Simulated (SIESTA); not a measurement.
Crystal: CuO.

```
CELL_PARAMETERS angstrom
1.99097 -2.15355 0.00000
1.99097 2.15355 0.00000
0.00000 0.00000 5.15593
ATOMIC_POSITIONS crystal
Cu 0.50000 0.00000 0.00000
Cu 0.00000 0.50000 0.50000
O 0.50000 0.50000 0.25000
O 0.50000 0.50000 0.75000
```

Measurements of this composition are mostly on another form, of space group No. 15.

* Program: SIESTA 5.4.2
* Task: single point
* Functional: PBE
* Potentials or basis: PseudoDojo 0.4 standard (PBE files)
* Basis: DZP (energy shift 0.003 Ry; two zetas on semicore shells)
* Grid cutoff: 800 Ry
* Energy shift: 0.003 Ry
* k mesh: 9 × 9 × 5
* Occupations: fermi-dirac, width 0.05 eV
* Spin: no spin polarisation

On this cell: pressure 2.9 GPa; largest force under 0.003 eV/Å; band gap on the k mesh none (metal or under the smearing width).

The same run follows on a disturbed copy (atoms moved at random, drawn with an rms of 0.05 Å):

```
CELL_PARAMETERS angstrom
1.99097 -2.15355 0.00000
1.99097 2.15355 0.00000
0.00000 0.00000 5.15593
ATOMIC_POSITIONS crystal
Cu 0.50139 0.99208 0.99690
Cu 0.99817 0.48870 0.49358
O 0.49427 0.50718 0.25213
O 0.50850 0.50044 0.74135
```

Task: What does the disturbed cell give?

Result: The energy (extrapolated to zero smearing) moves by +7.9 meV/atom; pressure 3.1 GPa; largest force 0.676 eV/Å; band gap on the k mesh none (metal or under the smearing width).

Forces on the atoms (eV/Å):
```
Cu   0.317  0.343 -0.095
Cu   0.181  0.055  0.272
O   -0.186 -0.332 -0.558
O   -0.311 -0.066  0.382
```

Stress tensor (GPa, compression positive):
```
 2.79 -1.17 -1.15
-1.17  2.26  0.46
-1.15  0.46  4.23
```

Caveats: short orbitals over semicore shells can move pressures by several GPa; the basis of atomic orbitals isn't converged, which shifts pressures, moduli and gaps; the run has no spin polarisation; semilocal functionals often make such compounds metallic where correlation or magnetic order opens a gap, which also shifts bond lengths.

Time and hardware: of two timed runs behind this (PBE single point; inputs of 4 atoms), the shorter needed 54 s of wall time and the longer 61 s, on one thread of Arm Neoverse V1. Launch command of the longer: `siesta < CuO.fdf > CuO.out 2>&1`. The hosts were shared with other jobs.
